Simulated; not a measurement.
**NaHF2: one contact scaled**

One table from this session's results is given with a row withheld; the runs are named, their logs left out.

Program: an electronic-structure code. Level of theory: DFT PBE, with the methods named in each step. These are calculated values, not measurements.

## The system as given

The structure is trigonal, space group R-3m (No. 166). The conventional cell has a = 3.474 Å, b = 3.474 Å, c = 13.750 Å, α = 90.00°, β = 90.00°, γ = 120.00°. Na (site symmetry -3m) has 6 F at 2.32 Å as nearest neighbours. H (site symmetry -3m) is surrounded by 2 F at 1.13 Å. F (site symmetry 3m) has 1 H at 1.13 Å as nearest neighbours.

Structure file:

```cif
data_structure
_symmetry_space_group_name_H-M 'R-3m:H'
_symmetry_Int_Tables_number 166
_cell_length_a 3.4740
_cell_length_b 3.4740
_cell_length_c 13.7500
_cell_angle_alpha 90.000
_cell_angle_beta 90.000
_cell_angle_gamma 120.000
_cell_volume 143.71
loop_
_atom_site_label
_atom_site_type_symbol
_atom_site_symmetry_multiplicity
_atom_site_Wyckoff_symbol
_atom_site_fract_x
_atom_site_fract_y
_atom_site_fract_z
_atom_site_occupancy
Na1 Na 3 a 0.00000 0.00000 0.00000 1
H1 H 3 b 0.66667 0.33333 0.83333 1
F1 F 6 c 0.66667 0.33333 0.75093 1
```

The file gives the conventional cell by its symmetry; the runs use the cell typed in the input.

Atoms are numbered in the order of the input: Na1, H2, F3, F4.

Set-up of the first run:

input.yaml reads:

```yaml
crystal:
  lattice:
    - [1.737, 1.0028574176, 4.5833333333]
    - [-1.737, 1.0028574176, 4.5833333333]
    - [0.0, -2.0057148352, 4.5833333333]
  atoms:
    - { symbol: Na, position: [0.0, 0.0, 0.0] }
    - { symbol: H, position: [0.5, 0.5, 0.5] }
    - { symbol: F, position: [0.4176, 0.4176, 0.4176] }
    - { symbol: F, position: [0.5824, 0.5824, 0.5824] }
kpoints:
  mp_grid: { grid: [7, 7, 7] }
scf:
  occupations: { method: fermi_dirac, width: 0.03 }
hamiltonian:
  xc: pbe
  pseudopotentials: { kind: paw }
output:
  forces: true
  stress: true
  eigenvalues: true
  efg: { contact_densities: true }
  populations: true
```

Command:

```console
$ dft run input.yaml --threads 1 --pin off --max-ram 3072MiB --backend cpu --events-out ev --progress --plain --runs-dir out
```

Steps of the session up to this table: Shortest bond scaled by 1, PAW; Shortest bond scaled by 1.05, PAW; Shortest bond scaled by 0.95, PAW; Shortest bond scaled by 0.9, PAW; Shortest bond scaled by 0.7, PAW; Shortest bond scaled by 0.7, PAW (source dft).

One of the session's tables, all rows but one given; the rest of the session is left out.

```
             method  length (Å)  F from the given length (eV/cell)  force along the bond (eV/Å)  pressure (GPa)  gap on the k mesh (eV)  largest force (eV/Å)
                PAW       0.793                              1.708                       16.370           18.81                    6.08                17.521
                PAW       1.020                              0.098                        1.854            4.55                    6.77                 2.291
                PAW       1.076                              0.025                        0.797            3.02                    6.92                 1.074
                PAW       1.133                                  ?                            ?               ?                       ?                     ?
                PAW       1.190                              0.004                       -0.252            1.43                    6.90                 0.315
PAW (source dft)       0.793                                  –                       16.673           19.17                    6.07                17.845
```

Estimate the missing values for PAW, 1.133.

**Answer.** F from the given length (eV/cell): 0.000; force along the bond (eV/Å): 0.148; pressure (GPa): 2.01; gap on the k mesh (eV): 6.97; largest force (eV/Å): 0.296.

Time and hardware: 6 timed runs behind this (inputs of 4 atoms) needed 2.9 to 17 s of wall time each (median 4.7 s), on one thread of Arm Neoverse V1. The hosts were shared with other jobs. The program was a development build.
